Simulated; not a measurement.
## Band structure of HfGeS

```
Hf Ge S
1.0
     3.61000    0.00000    0.00000
     0.00000    3.61000    0.00000
     0.00000    0.00000    7.94000
Hf Ge S
2 2 2
Direct
  0.00000 0.50000 0.27500
  0.50000 0.00000 0.72500
  0.00000 0.00000 0.00000
  0.50000 0.50000 0.00000
  0.00000 0.50000 0.61700
  0.50000 0.00000 0.38300
```

Atoms are numbered in the order listed.

The cell is COD entry 1538439, as deposited and not checked against the literature; nothing was relaxed.

No spin–orbit coupling, which matters for the heavy atoms here.

Computed with DFT, PBE, all-electron LAPW, scalar-relativistic.

The runs use a Γ-centred 7×7×3 k mesh, Fermi–Dirac smearing of 0.02 eV, basis error target 0.5 meV/atom, no spin polarisation.

Points in fractions of the reciprocal vectors of this cell: Γ (0, 0, 0), X (0, 0.5, 0), M (0.5, 0.5, 0), Z (0, 0, 0.5), R (0, 0.5, 0.5), A (0.5, 0.5, 0.5). The path joins them by straight lines in the order Γ–X–M–Γ–Z–R–A–Z–X; legs that retrace an earlier one aren't tabulated. Energies are in eV from the Fermi level.

Problem. Metal or insulator at this level of theory?

Solution. No gap opens: metallic or semimetallic.

Problem. Tabulate bands 76 to 81, counted from the lowest band of the run, along the path.

Solution. 
| k (1/Å) | point | band 76 | band 77 | band 78 | band 79 | band 80 | band 81 |
| --- | --- | --- | --- | --- | --- | --- | --- |
| 0.00 | Γ | -2.67 | -2.57 | -1.69 | -0.51 | 0.26 | 1.02 |
| 0.22 |  | -2.46 | -1.99 | -1.69 | 0.09 | 0.78 | 0.79 |
| 0.44 |  | -1.94 | -1.64 | -1.39 | 0.40 | 0.68 | 0.74 |
| 0.65 |  | -1.87 | -1.77 | -0.40 | 0.20 | 0.69 | 1.01 |
| 0.87 | X | -2.27 | -0.77 | -0.77 | 0.45 | 0.45 | 1.56 |
| 1.09 |  | -2.36 | -2.07 | -2.07 | 1.23 | 1.23 | 1.67 |
| 1.31 |  | -3.90 | -2.45 | -2.45 | 1.33 | 1.33 | 2.42 |
| 1.52 |  | -4.38 | -2.62 | -2.62 | 1.77 | 1.77 | 2.89 |
| 1.74 | M | -4.36 | -2.68 | -2.68 | 2.61 | 2.61 | 2.62 |
| 2.05 |  | -4.23 | -2.61 | -2.44 | 1.17 | 1.87 | 2.73 |
| 2.36 |  | -2.25 | -1.83 | -1.06 | 0.49 | 1.47 | 1.79 |
| 2.66 |  | -1.74 | -1.65 | -1.47 | 0.63 | 0.70 | 0.99 |
| 2.97 | Γ | -2.67 | -2.57 | -1.69 | -0.51 | 0.26 | 1.02 |
| 3.07 |  | -2.66 | -2.62 | -1.93 | -0.43 | 0.34 | 1.03 |
| 3.17 |  | -2.66 | -2.66 | -2.52 | -0.22 | 0.56 | 1.04 |
| 3.27 |  | -2.87 | -2.66 | -2.66 | -0.01 | 0.85 | 1.05 |
| 3.37 | Z | -2.92 | -2.66 | -2.66 | 0.08 | 1.02 | 1.05 |
| 3.58 |  | -2.87 | -2.45 | -2.11 | 0.49 | 0.66 | 0.73 |
| 3.80 |  | -2.37 | -1.86 | -1.06 | -0.02 | 0.34 | 0.92 |
| 4.02 |  | -2.03 | -1.50 | 0.00 | 0.25 | 0.44 | 1.32 |
| 4.24 | R | -2.44 | -0.44 | -0.44 | 0.62 | 0.62 | 1.57 |
| 4.45 |  | -2.73 | -1.64 | -1.64 | 0.99 | 0.99 | 1.71 |
| 4.67 |  | -3.65 | -2.67 | -2.67 | 1.04 | 1.04 | 2.36 |
| 4.89 |  | -4.09 | -2.91 | -2.91 | 1.31 | 1.31 | 2.25 |
| 5.11 | A | -4.25 | -2.82 | -2.82 | 1.14 | 1.14 | 2.64 |
| 5.42 |  | -3.53 | -3.19 | -2.66 | 1.29 | 1.30 | 2.35 |
| 5.72 |  | -3.11 | -2.28 | -1.20 | 0.99 | 1.50 | 1.70 |
| 6.03 |  | -3.19 | -2.33 | -1.16 | 0.10 | 0.94 | 1.08 |
| 6.34 | Z | -2.92 | -2.66 | -2.66 | 0.08 | 1.02 | 1.05 |
| 6.58 |  | -2.88 | -2.42 | -2.08 | 0.48 | 0.65 | 0.68 |
| 6.82 |  | -2.45 | -1.63 | -1.32 | 0.18 | 0.50 | 0.81 |
| 7.06 |  | -1.85 | -1.74 | -0.38 | 0.22 | 0.67 | 1.08 |
| 7.29 | X | -2.27 | -0.77 | -0.77 | 0.45 | 0.45 | 1.56 |

Cost: the run behind this (6 atoms in its input) took 82 s of wall time on 2 threads (processor not recorded). The program was a development build.
